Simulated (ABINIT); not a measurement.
# ZrC (Fm-3m) in ABINIT: further runs, part 3 of 3

ABINIT 10.8.3 (patched build). The steps go on from the part before.

### 5 Single point, r2SCAN

Contents of run.abi:

```
pp_dirpath "./"
pseudos "Zr.GGA_PBE-JTH.xml, C.GGA_PBE-JTH.xml"

acell 3*1.0 Angstrom
rprim
     0.0000000000     2.3650000000     2.3650000000
     2.3650000000     0.0000000000     2.3650000000
     2.3650000000     2.3650000000     0.0000000000
ntypat 2
znucl 40 6
natom 2
typat 1 2
xcart
     4.4692022847     4.4692022847     4.4692022847
     0.0000000000     0.0000000000     0.0000000000

ecut 24.0
pawecutdg 46.0

kptopt 1
ngkpt 6 6 6
nshiftk 1
shiftk 0.0 0.0 0.0

ixc -497498
usekden 1
pawxcdev 0

nband 12
occopt 3
tsmear 0.00183747

nstep 100
tolvrs 1.0e-7

iomode 3
prtwf 0
prtden 0
prteig 0
prtebands 0
enunit 1
```

Potentials or basis: JTH PAW PBE v2.0.

Started as:

```
abinit run.abi > log 2>&1
```

run.abo:

```text
.Version 10.8.3 of ABINIT
 Symmetries : space group Fm -3 m (#225); Bravais cF (face-center cubic)
================================================================================
 Values of the parameters that define the memory need of the present run
     intxc =       0    ionmov =       0      iscf =      17    lmnmax =      18
     lnmax =       6     mgfft =      30  mpssoang =       3    mqgrid =    3001
     natom =       2  nloc_mem =       2    nspden =       1   nspinor =       1
    nsppol =       1      nsym =      48    n1xccc =       1    ntypat =       2
    occopt =       3   xclevel =       2
       mpw =        1018          nfft =       27000          nkpt =          16
 PAW method is used; the additional fine FFT grid is defined by:
   mgfftf=        40    nfftf =     64000
================================================================================
================================================================================

--------------------------------------------------------------------------------
------------- Echo of variables that govern the present computation ------------
--------------------------------------------------------------------------------
 -outvars: echo values of preprocessed input variables --------
            acell      1.8897261259E+00  1.8897261259E+00  1.8897261259E+00 Bohr
              amu      9.12240000E+01  1.20110000E+01
             ecut      2.40000000E+01 Hartree
           enunit           1
              ixc     -497498
         kptrlatt        6    0    0      0    6    0      0    0    6
          kptrlen      3.79224389E+01
            natom           2
            nband          12
            ngfft          30      30      30
          ngfftdg          40      40      40
             nkpt          16
            nstep         100
             nsym          48
           ntypat           2
           occopt           3
        pawecutdg      4.60000000E+01 Hartree
         pawxcdev           0
           prtden           0
        prtebands           0
           prteig           0
          prtkden           1
            prtwf           0
            rprim      0.0000000000E+00  2.3650000000E+00  2.3650000000E+00
                       2.3650000000E+00  0.0000000000E+00  2.3650000000E+00
                       2.3650000000E+00  2.3650000000E+00  0.0000000000E+00
          spgroup         225
           tolvrs      1.00000000E-07
           tsmear      1.83747000E-03 Hartree
            typat      1  2
          usekden           1
           useylm           1
           xangst      2.3649999984E+00  2.3649999984E+00  2.3649999984E+00
                      -1.6255821670E-09 -1.6255820850E-09 -1.6255821670E-09
            xcart      4.4692022847E+00  4.4692022847E+00  4.4692022847E+00
                      -3.0719050909E-09 -3.0719049358E-09 -3.0719050909E-09
             xred      4.9999999966E-01  4.9999999966E-01  4.9999999966E-01
                      -3.4367485940E-10 -3.4367489410E-10 -3.4367485940E-10
            znucl       40.00000    6.00000

================================================================================

 chkinp: Checking input parameters for consistency.

================================================================================
== DATASET  1 ==================================================================

--- !DatasetInfo
iteration_state: {dtset: 1, }
dimensions: {natom: 2, nkpt: 16, mband: 12, nsppol: 1, nspinor: 1, nspden: 1, mpw: 1018, }
cutoff_energies: {ecut:  24.0, pawecutdg:  46.0, }
electrons: {nelect:   1.60000000E+01, charge:   0.00000000E+00, occopt:   3.00000000E+00, tsmear:   1.83747000E-03, }
meta: {optdriver: 0, ionmov: 0, optcell: 0, iscf: 17, paral_kgb: 0, }
...
[... 86 lines left out ...]
entropy   :   0.00000000E+00
fermie    :   4.16267663E-01
cartesian_stress_tensor: # hartree/bohr^3
- [  4.59412600E-05,   0.00000000E+00,   0.00000000E+00, ]
- [  0.00000000E+00,   4.59412600E-05,   0.00000000E+00, ]
- [  0.00000000E+00,   0.00000000E+00,   4.59412600E-05, ]
pressure_GPa:  -1.3516E+00
xred      :
- [  5.0000E-01,   5.0000E-01,   5.0000E-01, Zr]
- [ -3.4367E-10,  -3.4367E-10,  -3.4367E-10,  C]
cartesian_forces: # hartree/bohr
- [ -0.00000000E+00,  -0.00000000E+00,  -0.00000000E+00, ]
- [ -0.00000000E+00,  -0.00000000E+00,  -0.00000000E+00, ]
force_length_stats: {min:   0.00000000E+00, max:   0.00000000E+00, mean:   0.00000000E+00, }
...

 Integrated electronic density in atomic spheres:
 ------------------------------------------------
 Atom  Sphere_radius  Integrated_density
    1        2.22030          8.99709810
    2        1.50737          2.41277657

================================================================================

 ----iterations are completed or convergence reached----

 Mean square residual over all n,k,spin=   93.866E-08; max=  17.678E-05
 reduced coordinates (array xred) for    2 atoms
       0.499999999656      0.499999999656      0.499999999656
      -0.000000000344     -0.000000000344     -0.000000000344
 rms dE/dt=  0.0000E+00; max dE/dt=  0.0000E+00; dE/dt below (all hartree)
    1       0.000000000000      0.000000000000      0.000000000000
    2       0.000000000000      0.000000000000      0.000000000000

 cartesian coordinates (angstrom) at end:
    1      2.36499999837442     2.36499999837442     2.36499999837442
    2     -0.00000000162558    -0.00000000162558    -0.00000000162558

 cartesian forces (hartree/bohr) at end:
    1     -0.00000000000000    -0.00000000000000    -0.00000000000000
    2     -0.00000000000000    -0.00000000000000    -0.00000000000000
 frms,max,avg= 0.0000000E+00 0.0000000E+00   0.000E+00  0.000E+00  0.000E+00 h/b

 cartesian forces (eV/Angstrom) at end:
    1     -0.00000000000000    -0.00000000000000    -0.00000000000000
    2     -0.00000000000000    -0.00000000000000    -0.00000000000000
 frms,max,avg= 0.0000000E+00 0.0000000E+00   0.000E+00  0.000E+00  0.000E+00 e/A
 length scales=  1.889726125908  1.889726125908  1.889726125908 bohr
              =  1.000000000000  1.000000000000  1.000000000000 angstroms
 Fermi (or HOMO) energy (eV) =  11.32722   Average Vxc (eV)= -12.89002
 Eigenvalues (   eV  ) for nkpt=  16  k points:
 kpt#   1, nband= 12, wtk=  0.00463, kpt=  0.0000  0.0000  0.0000 (reduced coord)
 -38.50939  -15.51259  -15.51259  -15.51259   -0.52652   12.35020   12.35020   12.35020
  12.71081   12.71081   12.71081   14.30715
 prteigrs : prtvol=0 or 1, do not print more k-points.

--- !EnergyTerms
iteration_state     : {dtset: 1, }
comment             : Components of total free energy in Hartree
kinetic             :  1.53571489771252E+01
hartree             :  7.02239716693964E+00
xc                  : -8.68353464649407E+00
Ewald energy        : -4.68871307916027E+01
psp_core            :  1.79002106109306E+00
local_psp           : -3.34078755795651E+01
PAW spherical_terms :  2.49843622922392E+01
internal            : -3.98246115202648E+01
'-kT*entropy'       : -1.03441016016914E-04
total_energy        : -3.98247149612808E+01
total_energy_eV     : -1.08368570094751E+03
...

--- !EnergyTermsDC
iteration_state     : {dtset: 1, }
comment             : '"Double-counting" decomposition of free energy'
band_energy         : -4.26061272794315E+00
Ewald energy        : -4.68871307916027E+01
psp_core            :  1.79002106109306E+00
xc_dc               : -5.28199726761053E+00
PAW spherical_terms :  1.48150910350244E+01
internal            : -3.98246286910389E+01
'-kT*entropy'       : -1.03441016016914E-04
total_energy_dc     : -3.98247321320549E+01
total_energy_dc_eV  : -1.08368616818808E+03
...

--- !EnergyTermsWithPAWCore
iteration_state     : {dtset: 1, }
comment             : 'Components of total free energy, including PAW core contributions'
Total energy        : -3.63741839116279E+03
Total energy DC     : -3.63741840833357E+03
Total energy (eV)   : -9.89791967801656E+04
Total energy DC (eV): -9.89791972474061E+04
...

 Cartesian components of stress tensor (hartree/bohr^3)
  sigma(1 1)=  4.59412600E-05  sigma(3 2)=  0.00000000E+00
  sigma(2 2)=  4.59412600E-05  sigma(3 1)=  0.00000000E+00
  sigma(3 3)=  4.59412600E-05  sigma(2 1)=  0.00000000E+00

-Cartesian components of stress tensor (GPa)         [Pressure= -1.3516E+00 GPa]
- sigma(1 1)=  1.35163853E+00  sigma(3 2)=  0.00000000E+00
- sigma(2 2)=  1.35163853E+00  sigma(3 1)=  0.00000000E+00
- sigma(3 3)=  1.35163853E+00  sigma(2 1)=  0.00000000E+00

== END DATASET(S) ==============================================================
================================================================================

 -outvars: echo values of variables after computation  --------
            acell      1.8897261259E+00  1.8897261259E+00  1.8897261259E+00 Bohr
           etotal     -3.9824732132E+01
            fcart     -0.0000000000E+00 -0.0000000000E+00 -0.0000000000E+00
                      -0.0000000000E+00 -0.0000000000E+00 -0.0000000000E+00
            rprim      0.0000000000E+00  2.3650000000E+00  2.3650000000E+00
                       2.3650000000E+00  0.0000000000E+00  2.3650000000E+00
                       2.3650000000E+00  2.3650000000E+00  0.0000000000E+00
           strten      4.5941259957E-05  4.5941259957E-05  4.5941259957E-05
                       0.0000000000E+00  0.0000000000E+00  0.0000000000E+00
           xangst      2.3649999984E+00  2.3649999984E+00  2.3649999984E+00
                      -1.6255821670E-09 -1.6255820850E-09 -1.6255821670E-09
             xred      4.9999999966E-01  4.9999999966E-01  4.9999999966E-01
                      -3.4367485940E-10 -3.4367489410E-10 -3.4367485940E-10
 Calculation completed.
```

Results:

- Free energy: -1083.6862 eV
- Pressure: -1.4 GPa
- Band gap on the k mesh: none (metal or under the smearing width)
- Valence electrons inside the program's atomic spheres: Zr 9.00; C 2.41

Caveat: the k mesh is coarse (spacing up to 0.38 Å⁻¹), so the values aren't converged; totals of a meta-GGA on PAW files have another zero than those of a GGA; the PAW data sets were made with another functional, which shifts forces and pressure a little.

### 6 Single point, PBE

Contents of run.abi:

```
# Pseudopotentials
pp_dirpath "./"
pseudos "Zr.GGA_PBE-JTH.xml, C.GGA_PBE-JTH.xml"

# Structure
acell 3*1.0
rprim
     0.0000000000     4.4692022847     4.4692022847
     4.4692022847     0.0000000000     4.4692022847
     4.4692022847     4.4692022847     0.0000000000
ntypat 2
znucl 40 6
natom 2
typat 1 2
xred
     0.5000000000     0.5000000000     0.5000000000
     0.0000000000     0.0000000000     0.0000000000

# Plane-wave basis
ecut 20.0
pawecutdg 40.0

# k points
kptopt 1
ngkpt 8 8 8
nshiftk 1
shiftk 0.0 0.0 0.0

# Exchange and correlation
ixc 11

# Bands and occupations
nband 12
occopt 3
tsmear 0.00183747

# SCF cycle
nstep 100
tolvrs 1.0e-9

# Output
iomode 3
prtwf 0
prteig 0
prtebands 0
enunit 1
prtden 1
prtvha 1
prtvclmb 1
prtpot 1
```

Potentials or basis: JTH PAW PBE v2.0.

Started as:

```
abinit run.abi > log 2>&1
```

It converged, with:

```
Free energy                                           : -1450.9251 eV
Pressure                                              : -3.2 GPa
Band gap on the k mesh                                : none (metal or under the smearing width)
Valence electrons inside the program's atomic spheres : Zr 9.02; C 2.38
```

Levels at points of the mesh, in eV from the Fermi level:
| k point | band 6 | band 7 | band 8 | band 9 | band 10 | band 11 |
| --- | --- | --- | --- | --- | --- | --- |
| (0.00, 0.00, 0.00) | 0.98 | 0.98 | 0.98 | 1.13 | 1.13 | 1.13 |
| (0.50, 0.00, 0.00) | -5.18 | -2.82 | -2.82 | 4.45 | 4.45 | 5.26 |
| (0.50, 0.50, 0.00) | -2.04 | -1.65 | 0.09 | 0.09 | 4.39 | 5.58 |

### 7 The runs side by side

```tsv
level	potentials or basis	k mesh	cutoff (eV)	fine-grid cutoff	mesh quality	gap on the mesh (eV)	pressure (GPa)
LDA	JTH PAW LDA v2.0	13 × 13 × 13	544	1088.46 eV	not flagged	none	-12.7
PBEsol	JTH PAW PBE v2.0	6 × 6 × 6	544	1088.46 eV	coarse	none	-8.6
LDA	JTH PAW LDA v2.0	4 × 4 × 4	544	1088.46 eV	coarse	none	-13.5
r2SCAN	JTH PAW PBE v2.0	6 × 6 × 6	653	1251.72 eV	coarse	none	-1.4
PBE	JTH PAW PBE v2.0	8 × 8 × 8	544	1088.46 eV	not flagged	none	-3.2
```

Alike in all rows: task single point; no spin polarisation; cell as given; smearing fermi-dirac 0.05 eV.

Caveats: some runs use coarse meshes; the PAW data sets were made with another functional, which shifts forces and pressure a little (some runs); totals of a meta-GGA on PAW files have another zero than those of a GGA (some runs).

Total energies depend on the potentials used, so only differences within one code and one set of settings carry meaning.
